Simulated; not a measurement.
Write the native input for the program that does the following.

```
Task                : single point
Functional          : PBEsol
Potentials or basis : built-in PAW
Cutoff              : 420 eV (not typed: the program's choice for these potentials)
k mesh              : 9 × 9 × 7
Occupations         : gaussian, width 0.05 eV
Spin                : collinear spin, ferromagnetic start
Starting moments    : [0.0, 4.0] μB
```

The system is MnPt.

```xyz
2
Lattice="2.8300 0.0000 0.0000 0.0000 2.8300 0.0000 0.0000 0.0000 3.6600" Properties=species:S:1:pos:R:3 pbc="T T T"
Pt    1.4150    1.4150    1.8300
Mn    0.0000    0.0000    0.0000
```

These files were run (other wordings do the same):

input.yaml

```yaml
crystal:
  lattice:
    - [2.83, 0.0, 0.0]
    - [0.0, 2.83, 0.0]
    - [0.0, 0.0, 3.66]
  atoms:
    - { symbol: Pt, position: [0.5, 0.5, 0.5] }
    - { symbol: Mn, position: [0.0, 0.0, 0.0], spin: 4.0 }
hamiltonian:
  xc: pbesol
  pseudopotentials: { kind: paw }
magnetization:
  spin_polarized: true
kpoints:
  mp_grid: { grid: [9, 9, 7] }
scf:
  occupations: { method: gaussian, width: 0.05 }
output:
  forces: true
  stress: true
  eigenvalues: true
```

Potentials or basis: built-in PAW.

The run is started by

```bash
$ dft run input.yaml --threads 2 --pin off --max-ram 5632MiB --backend cpu --events-out ev --progress --plain --runs-dir out
```

Results of the run:

```yaml
Pressure: -4.2 GPa
Band_gap_on_the_k_mesh: none (metal or under the smearing width)
Net_moment: 4.13 μB per cell
Absolute_moment: 4.22 μB per cell
Site_moments: Pt +0.36; Mn +3.69 μB
```

Caveat: the PAW data sets come from PBE, with cores solved anew for the run's functional, which leaves a small shift of forces and pressure.

Run time: 1.4 s on 2 threads of AMD EPYC 9R45 96-Core Processor (Zen 5), with other jobs on the host, peak memory 0.42 GiB.
